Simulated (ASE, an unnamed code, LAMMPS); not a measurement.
# Σ3 (112)[1-10] symmetric tilt boundary in a CdSe-HgSe solid solution (48 atoms): geometry optimisation

Wanted: the relaxed structure of Σ3 (112)[1-10] symmetric tilt boundary in a CdSe-HgSe solid solution (48 atoms) and its electronic structure.

Program: the unnamed code. Level of theory: Kohn-Sham DFT, PBEsol, PAW (set soft_2), plane waves. Results are calculated unless marked as measured.

## (1) The structure

The cell holds 48 atoms: 7 Hg, 24 Se and 17 Cd. Cell: a = 4.297 Å, b = 10.526 Å, c = 30.706 Å, α = 90.0°, β = 90.0°, γ = 90.0°. It derives from CdSe and HgSe. Zinc-blende CdSe lattice (a = 6.0773 Å, the value set for the mixture); two grains mirrored in (112), tilt axis [1-10], misorientation 70.53 deg; 1 x 1 boundary periods, 2 lattice periods a grain, two boundaries a cell, upper grain shifted by [0, 0.5] of the boundary cell and opened by 0 Å, no atom removed; 7 of 24 Cd sites given to Hg at random (lattice constant by Vegard's rule between CdSe and HgSe); annealed from 600 K for 3 ps and minimised with a classical potential (one cell length free). Regions: lower grain, 24 atoms (5 Hg, 12 Se and 7 Cd); upper grain, 24 atoms (10 Cd, 12 Se and 2 Hg).

What the set-up can't give: The cell is under 6 Å thick along one periodic direction, so every atom has periodic images of itself close by, which move with it and show among its neighbours and in g(r). The host structure and its lattice constant were typed by rule, without a check against the phase diagram. The levels lack spin–orbit coupling, which is large for the heavy elements here.

## (2) Making the structure

A classical potential prepares the built cell, by minimisation and a short run of dynamics.

This step: classical potential: Stillinger-Weber (Zhou et al., Phys. Rev. B 88, 085309 (2013)) (LAMMPS stable Jul 2025 - Update 4).

Input file in.lammps:

```
units metal
atom_style atomic
boundary p p p
atom_modify map array
read_data structure.data
pair_style sw
pair_coeff * * CdTeZnSeHgS0.sw Cd Hg Se
thermo_style custom step temp pe press lx ly lz fmax
thermo 200
timestep 0.001
velocity all create 600 50359 dist gaussian
fix md all nvt temp 600 10 0.1
run 3000
unfix md
min_style cg
minimize 0 1e-4 3000 30000
fix box all box/relax z 0.0 vmax 0.001
minimize 0 1e-4 3000 30000
unfix box
minimize 0 1e-4 2000 20000
write_data relaxed.data nocoeff
```

Command:

```console
$ lmp -in in.lammps -log log.lammps -screen none -nocite
```

Numbers of over 12 decimals in the logs are rounded to 6 here.

The program printed:

```text
LAMMPS (22 Jul 2025 - Update 4)
  48 atoms
   Step          Temp          PotEng         Press            Lx             Ly             Lz            Fmax     
         0   600           -84.560066      108038.57      4.2973         10.526192      29.772568      12.836457    
       200   604.25102     -95.389155      19156.612      4.2973         10.526192      29.772568      2.2039412    
       400   544.10443     -99.19296       10011.905      4.2973         10.526192      29.772568      3.2091049    
       600   445.87774     -100.68942      16094.966      4.2973         10.526192      29.772568      2.2931706    
[... 35 lines left out ...]
  Iterations, force evaluations = 142 246
   Step          Temp          PotEng         Press            Lx             Ly             Lz            Fmax     
      3205   35.876466     -105.12268     -1439.2385      4.2973         10.526192      30.705845      2.3780445e-05
      3206   35.876466     -105.12268     -1439.2087      4.2973         10.526192      30.705845      1.7668513e-05
Loop for 1 steps with 48 atoms
Minimization stats:
  Stopping criterion = force tolerance
  Energy initial, next-to-last, final = 
     -105.122684982571  -105.122684982571  -105.122684982895
  Force two-norm initial, final = 7.9710497e-05 6.1048694e-05
  Force max component initial, final = 2.3780445e-05 1.7668513e-05
  Iterations, force evaluations = 1 2
```

## (3) Single point at the start

A single point comes first, to see the forces before anything moves.

Input file input.yaml:

```yaml
crystal:
  lattice:
    - [4.2973, 0.0, 0.0]
    - [0.0, 10.52619, 0.0]
    - [0.0, 0.0, 30.70584]
  atoms:
    - { symbol: Hg, position: [0.50041, 0.58152, 0.03114] }
    - { symbol: Se, position: [0.50041, 0.66948, 0.11239] }
    - { symbol: Hg, position: [0.00041, 0.91628, 0.99906] }
    - { symbol: Se, position: [0.00041, 0.00706, 0.07746] }
    - { symbol: Hg, position: [0.00041, 0.25599, 0.06821] }
    - { symbol: Se, position: [0.00041, 0.33782, 0.14989] }
    - { symbol: Cd, position: [0.00041, 0.58713, 0.15255] }
    - { symbol: Se, position: [0.00041, 0.67169, 0.23341] }
    - { symbol: Cd, position: [0.50041, 0.91959, 0.1156] }
    - { symbol: Se, position: [0.50041, 0.00435, 0.1953] }
    - { symbol: Cd, position: [0.50041, 0.25412, 0.19] }
    - { symbol: Se, position: [0.50041, 0.33981, 0.26958] }
    - { symbol: Hg, position: [0.50041, 0.5906, 0.27448] }
    - { symbol: Se, position: [0.50041, 0.67698, 0.35594] }
    - { symbol: Cd, position: [0.00041, 0.92069, 0.23544] }
    - { symbol: Se, position: [0.00041, 0.00227, 0.31653] }
    - { symbol: Hg, position: [0.00041, 0.25075, 0.3077] }
    - { symbol: Se, position: [0.00041, 0.34456, 0.38595] }
    - { symbol: Cd, position: [0.00041, 0.59219, 0.39503] }
    - { symbol: Se, position: [0.00041, 0.66687, 0.99209] }
    - { symbol: Cd, position: [0.50041, 0.92564, 0.35904] }
    - { symbol: Se, position: [0.50041, 0.01325, 0.44213] }
    - { symbol: Cd, position: [0.50041, 0.26188, 0.44255] }
    - { symbol: Se, position: [0.50041, 0.33158, 0.02442] }
    - { symbol: Cd, position: [0.50041, 0.24255, 0.94085] }
    - { symbol: Se, position: [0.50041, 0.33604, 0.85817] }
    - { symbol: Cd, position: [0.00041, 0.59072, 0.49173] }
    - { symbol: Se, position: [0.00041, 0.67096, 0.8928] }
    - { symbol: Cd, position: [0.00041, 0.91865, 0.88823] }
    - { symbol: Se, position: [0.00041, 0.00814, 0.80996] }
    - { symbol: Cd, position: [0.00041, 0.25673, 0.81611] }
    - { symbol: Se, position: [0.00041, 0.33972, 0.7354] }
    - { symbol: Cd, position: [0.50041, 0.58529, 0.85446] }
    - { symbol: Se, position: [0.50041, 0.67126, 0.77361] }
    - { symbol: Cd, position: [0.50041, 0.9217, 0.77118] }
    - { symbol: Se, position: [0.50041, 0.00567, 0.69119] }
    - { symbol: Cd, position: [0.50041, 0.25566, 0.69551] }
    - { symbol: Se, position: [0.50041, 0.34067, 0.61588] }
    - { symbol: Cd, position: [0.00041, 0.58893, 0.73346] }
    - { symbol: Se, position: [0.00041, 0.67258, 0.65262] }
    - { symbol: Cd, position: [0.00041, 0.92154, 0.65101] }
    - { symbol: Se, position: [0.00041, 0.00155, 0.56975] }
    - { symbol: Hg, position: [0.00041, 0.25035, 0.57808] }
    - { symbol: Se, position: [0.00041, 0.34298, 0.49971] }
    - { symbol: Cd, position: [0.50041, 0.59063, 0.61233] }
    - { symbol: Se, position: [0.50041, 0.67478, 0.53108] }
    - { symbol: Hg, position: [0.50041, 0.9249, 0.52622] }
    - { symbol: Se, position: [0.50041, 0.99406, 0.93848] }
kpoints:
  mp_grid: { grid: [3, 1, 1] }
hamiltonian:
  xc: pbesol
scf:
  occupations: { method: fermi_dirac, width: 0.05 }
output:
  forces: true
```

Command:

```console
$ dft run input.yaml --threads 4 --pin off --max-ram 8192MiB --backend cpu --events-out ev --progress --plain --runs-dir out
```

The program printed:

```text
Engine: dft, x86_64-unknown-linux-gnu
Pseudopotentials: kind: paw
Pseudopotential: Hg, paw, valence charge 20, recommended cutoff 420 eV (normal), Hg.paw
Pseudopotential: Se, paw, valence charge 16, recommended cutoff 420 eV (normal), Se.paw
Pseudopotential: Cd, paw, valence charge 20, recommended cutoff 420 eV (normal), Cd.paw
[... 3 lines on functional and potentials left out ...]
Crystal: 48 atoms, lattice volume = 1388.954 Å³
Basis set: ecut = 420 eV, 27115 PW (Γ), exchange–correlation on 60×144×432 points (8 copies of the dense FFT grid, shifted against one another)
Bands: 480, of which v1, the nominal top of the filled ones, is band 432 counted from 1 (431 counted from 0)
Symmetry: 2 space group operations
Space group: Pm (ITA 6), of the structure as read, at distance tolerance 1.1e-4 Å
k-points: 2 of 3
[... 10 lines on functional and potentials left out ...]
Initial density: superposition of atomic densities (neutral atoms: chi_scale 0, normalization atom), corrected by the library's trained network
Initial wavefunctions: pseudopotential atomic-orbital guess
Functional: x = pbesol(κ = 0.804, μ = 0.123457), c = pbesol(β = 0.046)
SCF iter   1: F=—  HF=-365002.933247 eV  |F-HF|=—  |Δ(HF+E_count)|=         —  Δρ=5.08e-3  dr2=3.12e0  ethr=1.77e-3  ⟨swp⟩=5.0  Hψ=3147  notcnv=0  defer=40
preconditioner: auto → LDOS  [insulator: Δε(μ)=0.220 eV  Ē_g=10.053 eV  σ=0.050 eV  W_gap=0.80  n_scr=382 (ndim 8)  ℏωp=20.7 eV  f_vac=0.209  D(μ)=3.77/eV (n_scr^D=12)  ε∞_Penn≈5.2  β→1.0]
SCF iter   2: F=—  HF=-365002.954833 eV  |F-HF|=—  |Δ(HF+E_count)|=   2.16e-2  Δρ=5.77e-3  dr2=5.37e0  ethr=3.61e-4  ⟨swp⟩=2.0  Hψ=1556  notcnv=0  defer=76
SCF iter   3: F=—  HF=-365002.782016 eV  |F-HF|=—  |Δ(HF+E_count)|=   1.73e-1  Δρ=1.10e-3  dr2=3.23e-1  ethr=3.61e-4  ⟨swp⟩=2.0  Hψ=1000  notcnv=0  defer=76
SCF iter   4: F=—  HF=-365002.774954 eV  |F-HF|=—  |Δ(HF+E_count)|=   7.06e-3  Δρ=6.35e-4  dr2=5.29e-2  ethr=3.74e-5  ⟨swp⟩=1.0  Hψ=884  notcnv=0  defer=76
SCF iter   5: F=—  HF=-365002.773277 eV  |F-HF|=—  |Δ(HF+E_count)|=   1.68e-3  Δρ=3.28e-4  dr2=7.94e-3  ethr=6.12e-6  ⟨swp⟩=1.5  Hψ=1205  notcnv=0  defer=76
SCF iter   6: F=—  HF=-365002.772847 eV  |F-HF|=—  |Δ(HF+E_count)|=   4.30e-4  Δρ=1.81e-4  dr2=2.45e-3  ethr=9.19e-7  ⟨swp⟩=2.0  Hψ=1259  notcnv=0  defer=76
SCF iter   7: F=—  HF=-365002.772704 eV  |F-HF|=—  |Δ(HF+E_count)|=   1.44e-4  Δρ=5.18e-5  dr2=1.98e-4  ethr=2.84e-7  ⟨swp⟩=2.0  Hψ=1261  notcnv=0  defer=76
SCF iter   8: F=—  HF=-365002.772464 eV  |F-HF|=—  |Δ(HF+E_count)|=   2.39e-4  Δρ=3.33e-5  dr2=7.97e-5  ethr=2.29e-8  ⟨swp⟩=2.0  Hψ=1025  notcnv=0  defer=76
SCF iter   9: F=—  HF=-365002.773653 eV  |F-HF|=—  |Δ(HF+E_count)|=   1.19e-3  Δρ=2.55e-5  dr2=3.63e-5  ethr=9.22e-9  ⟨swp⟩=2.0  Hψ=959  notcnv=0  defer=76
SCF iter  10: F=—  HF=-365002.773650 eV  |F-HF|=—  |Δ(HF+E_count)|=   2.43e-6  Δρ=1.93e-5  dr2=2.07e-5  ethr=4.20e-9  ⟨swp⟩=2.0  Hψ=1025  notcnv=0  defer=76
SCF iter  11: F=—  HF=-365002.773648 eV  |F-HF|=—  |Δ(HF+E_count)|=   2.26e-6  Δρ=1.39e-5  dr2=9.60e-6  ethr=2.40e-9  ⟨swp⟩=2.0  Hψ=1002  notcnv=0  defer=76
SCF iter  12: F=—  HF=-365002.773647 eV  |F-HF|=—  |Δ(HF+E_count)|=   1.40e-6  Δρ=6.32e-6  dr2=2.03e-6  ethr=1.11e-9  ⟨swp⟩=2.0  Hψ=1278  notcnv=0  defer=76
SCF iter  13: F=—  HF=-365002.773646 eV  |F-HF|=—  |Δ(HF+E_count)|=   2.42e-7  Δρ=3.05e-6  dr2=3.85e-7  ethr=2.35e-10  ⟨swp⟩=2.0  Hψ=1273  notcnv=0  defer=76
SCF iter  14: F=-365002.773646 eV  HF=-365002.773646 eV  |F-HF|=6.11e-8  |Δ(HF+E_count)|=   1.18e-8  Δρ=1.43e-6  dr2=8.79e-8  ethr=1.16e-11  ⟨swp⟩=2.0  Hψ=2997  notcnv=0
SCF 1 converged in 14 iterations: F = -365002.773646 eV  dr2 = 8.79e-8
  greatest PAW one-centre occupation: 1.000 electrons in one spin orbital (limit 2), on the Cd atom at site 18 (counted from 0), in its partial waves of l = 0
SCF converged after 14 iterations
Free energy (F): -365002.773646 eV
Harris-Foulkes:  -365002.773646 eV  (|F-HF|=6.11e-8)
Internal energy: -365002.671466 eV  (E = F + TS)
E sigma→0 (E₀):  -365002.722556 eV
Entropy (-TS):   -0.102180 eV (-2.129 meV/atom)
Fermi energy:    7.852473 eV
--- Per-component energies (eV) ---
  E_band       = -21650.906484
  E_kinetic    = 15647.270577
  E_local      = -153291.423729  (includes V_loc(G=0)·N_el)
  E_nonlocal   = -13062.286205
  E_hartree    = 72016.410538
  E_xc         = -6981.840270
  E_vxc        = -7925.804992  (∫ρ·V_xc dr)
  E_paw        = -181670.263129  (= ΣΔE_a)
  E_vpaw       = -7051.461560  (= ΣTr[D̂ρ^β])
  E_aug_tail   = -0.007837  (compensation charges beyond the density's cutoff)
  E_ewald      = -97692.848097
  E_core_change = 32.316684  (= ΣΔE_core)
  E_smearing   = -0.102180  (= −TS)
  E_closure    = 0.000000  (closes the sum)
  Σ components = -365002.773646   (vs F -365002.773646, Δ=0.00e0)
--- Forces (eV/Å), atoms counted from 1 ---
  atom   1  Hg     0.00000000     0.32055965     0.04504597
  atom   2  Se     0.00000000     0.03007118     0.10612211
  atom   3  Hg     0.00000000    -0.42921764    -0.01512044
  atom   4  Se     0.00000000     0.06955748    -0.35070348
  atom   5  Hg     0.00000000     0.14112221     0.09204314
  atom   6  Se     0.00000000    -0.02080953    -0.11737563
  atom   7  Cd     0.00000000     0.05900069     0.00792201
  atom   8  Se     0.00000000     0.05044568    -0.04082708
  atom   9  Cd     0.00000000    -0.27847999     0.09978126
  atom  10  Se     0.00000000     0.06201459    -0.04097040
  atom  11  Cd     0.00000000    -0.00568456    -0.02579217
  atom  12  Se     0.00000000     0.08525352    -0.16866588
  atom  13  Hg     0.00000000    -0.08954484    -0.03184545
  atom  14  Se     0.00000000     0.16678931     0.33962635
[...]
atom  47  Hg     0.00000000     0.32140815    -0.49648923
  atom  48  Se     0.00000000     0.11579604     0.29302936
  max |Σ_I F_I| component: 5.83e-5 eV/Å
```

Elapsed: 22 s, on 4 threads of AMD EPYC 9R45, shared host; peak memory 5 GiB.

Read from the output:

```
free energy            : -365002.7736 eV
free energy per atom   : -7604.2245 eV/atom
SCF cycles             : 14
r.m.s. force component : 0.2031 eV/Å
longest force          : 0.9748 eV/Å
Fermi energy           : 7.852 eV
```

The r.m.s. force component of 0.20 eV/Å sets the starting point.

Neighbours are counted within 3.27 Å (Se-Cd), 2.95 Å (Se-Hg).

Length of the force by element and coordination:

```
element  coordination  atoms  mean length of the force (eV/Å)  spread   least   most
     Cd           all     17                            0.233   0.207  0.0264  0.694
     Cd             3      3                            0.510   0.252   0.154  0.694
     Cd             4     13                            0.170   0.140  0.0264  0.499
     Cd             5      1                            0.208       0   0.208  0.208
     Hg           all      7                            0.263   0.177   0.095  0.591
     Hg             2      1                            0.429       0   0.429  0.429
     Hg             4      6                            0.235   0.177   0.095  0.591
     Se           all     24                            0.278   0.269  0.0482  0.975
     Se             3      4                            0.194   0.102  0.0482  0.315
     Se             4     20                            0.294   0.289  0.0501  0.975
```

(Part 1 of 3 ends here.)

[Logs are printed without paths, hosts, clocks, repeated set-up lines and the standing remarks that a program may print on its own settings, such as how far it seeks lower states.]

[Hosts, paths, dates, database ids (printed as entryN), source tags and the programs' standing remarks are cut or masked in the printed files.]
